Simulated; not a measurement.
Computed with DFT, PBE, all-electron PAW with datasets made for the crystal, scalar-relativistic.

Fixed geometries (conventional cell, sites, source; prototypes and MP cells may be hypothetical) and settings:

KTaO3: Pm-3m, a = 3.99 Å, b = 3.99 Å, c = 3.99 Å, α = 90.00°, β = 90.00°, γ = 90.00°; K 1b (0.500 0.500 0.500), Ta 1a (0.000 0.000 0.000), O 3d (0.500 0.000 0.000); COD 2102087, measured; 5×5×5 k mesh, smearing 0.01 eV, no spin
SrTiO3: Pm-3m, a = 3.90 Å, b = 3.90 Å, c = 3.90 Å, α = 90.00°, β = 90.00°, γ = 90.00°; Sr 1a (0.000 0.000 0.000), Ti 1b (0.500 0.500 0.500), O 3c (0.000 0.500 0.500); COD 7212245, reported; 7×7×7 k mesh, smearing 0.05 eV, no spin
BaTiO3: Pm-3m, a = 4.01 Å, b = 4.01 Å, c = 4.01 Å, α = 90.00°, β = 90.00°, γ = 90.00°; Ba 1b (0.500 0.500 0.500), Ti 1a (0.000 0.000 0.000), O 3d (0.500 0.000 0.000); COD 1507757, reported; 9×9×9 k mesh, smearing 0.05 eV, no spin
BaZrO3: Pm-3m, a = 4.18 Å, b = 4.18 Å, c = 4.18 Å, α = 90.00°, β = 90.00°, γ = 90.00°; Ba 1b (0.500 0.500 0.500), Zr 1a (0.000 0.000 0.000), O 3d (0.500 0.000 0.000); COD 1538369, reported, may be off; 5×5×5 k mesh, smearing 0.03 eV, no spin
BaO2: I4/mmm, a = 3.80 Å, b = 3.80 Å, c = 6.78 Å, α = 90.00°, β = 90.00°, γ = 90.00°; Ba 2a (0.000 0.000 0.000), O 4e (0.000 0.000 0.391); COD 2001842, reported; 7×7×9 k mesh, smearing 0.03 eV, no spin

Small gradients in metals are mesh-sensitive.

No spin–orbit coupling, which matters for the heavy atoms here.

The table gives Vzz at O.

```
      compound              Vzz  site symmetry
 KTaO3 (Pm-3m)                ?         4/mm.m
SrTiO3 (Pm-3m)   1.22×10²¹ V/m²         4/mm.m
BaTiO3 (Pm-3m)   2.51×10²¹ V/m²         4/mm.m
BaZrO3 (Pm-3m)  -1.44×10²¹ V/m²         4/mm.m
 BaO2 (I4/mmm)                ?            4mm
```

**Question.** What belongs in the row "KTaO3 (Pm-3m)", column "Vzz"?

**Answer.** 2.09×10²¹ V/m².

**Question.** Give the missing entry: row "BaO2 (I4/mmm)", column "Vzz".

**Answer.** 28.15×10²¹ V/m².

Time and hardware: 5 timed runs behind this (inputs of 3 to 5 atoms) took 14 to 40 s of wall time each (median 21 s), on 1 to 2 threads of Arm Neoverse V1 (where recorded). Some hosts were shared with other jobs. The program was a development build.
